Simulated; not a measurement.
Crystal: BaF2.

```
Ba F
1.0
     4.45539    0.00000    0.00000
    -2.22770    3.85848    0.00000
     0.00000    0.00000    6.21667
Ba F
2 4
Direct
  0.66667 0.33333 0.75000
  0.33333 0.66667 0.25000
  0.33333 0.66667 0.75000
  0.66667 0.33333 0.25000
  0.00000 0.00000 0.00000
  0.00000 0.00000 0.50000
```

The cell comes from a database or a generator and needn't be the stable form of this composition.

Base run:

| Property | Result |
| --- | --- |
| Program | unnamed code |
| Functional | PBEsol |
| Potentials or basis | built-in PAW |
| Cutoff | 420 eV |
| Density cutoff | 1680 eV |
| k mesh | 7 × 7 × 5 |
| Occupations | fermi-dirac, width 0.05 eV |
| Spin | no spin polarisation |

Its results: band gap on the k mesh 5.80 eV, direct; pressure -4.5 GPa.

Question: The run is repeated on the same cell with these changes: functional from PBEsol to LDA. What comes out?

Answer: Band gap on the k mesh 5.69 eV, direct; pressure -7.7 GPa.

LDA binds more tightly than PBEsol, so the same cell stands under less pressure.

Caveats: spin-orbit coupling is left out, which moves the levels of the heavy elements; the PAW data sets come from PBE, with cores solved anew for the run's functional, which leaves a small shift of forces and pressure.

Not every run made on this cell is shown here.

Wall-clock times with 6 atoms in the input: PBEsol band structure, 23 s; LDA band structure, 29 s. They ran on one thread of Intel Xeon at 2.3 GHz. Launch command: `dft run input.yaml --threads 1 --pin off --max-ram 3584MiB --backend cpu --events-out ev --progress --plain --runs-dir out`. Each time covers all that its run computed. The hosts were shared, and the program was a development build.
